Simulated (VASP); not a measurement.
Here is a VASP 6.6.1 calculation.

INCAR

```
SYSTEM = BaO
  PREC = Accurate
  ENCUT = 520
  EDIFF = 1E-6
  ISMEAR = 0
  SIGMA = 0.02
  LREAL = .FALSE.
  LASPH = .TRUE.
  NELM = 100
  ALGO = Normal
  ISIF = 2
  LWAVE = .FALSE.
  LCHARG = .TRUE.
  LNONCOLLINEAR = .TRUE.
  MAGMOM = 0 0 0 0 0 0 0 0 0 0 0 0
  LORBIT = 11
  LSORBIT = .TRUE.
  GGA_COMPAT = .FALSE.
  GGA = PS
  LVHAR = .TRUE.
  NBANDS = 46
```

File KPOINTS:

```
Automatic mesh
0
G
  9 9 4
  0 0 0
```

POSCAR

```
BaO
1.0
    3.7825600000      0.0000000000      0.0000000000
   -1.8912800000      3.2757900000      0.0000000000
    0.0000000000      0.0000000000      6.5830600000
Ba O
2 2
Direct
    0.3333300000      0.6666700000      0.2500000000
    0.6666700000      0.3333300000      0.7500000000
    0.0000000000      0.0000000000      0.5000000000
    0.0000000000      0.0000000000      0.0000000000
```

Potentials or basis: VASP PAW PBE potentials, release 64 (Ba_sv, O).

Command:

```bash
$ cat potpaw_PBE.64/Ba_sv/POTCAR potpaw_PBE.64/O/POTCAR > POTCAR
$ mpirun -np 1 vasp_ncl > vasp.out
```

Task: What does it give for the pressure?

Result: 0.0 GPa.

Task: What does it give for the net moment?

Result: 0.00 μB per cell.

Moments on the atoms (μB; x, y, z):
```
Ba  0.00 0.00 0.00
Ba  0.00 0.00 0.00
O   0.00 0.00 0.00
O   0.00 0.00 0.00
```

Caveat: the PAW data sets were made with another functional, which shifts forces and pressure a little.

The PBEsol single point with spin-orbit coupling behind this (4 atoms in its input) took 5.1 min of wall time on one MPI rank of Intel Xeon 6975P-C (Granite Rapids). The host was shared, so the time is rough.
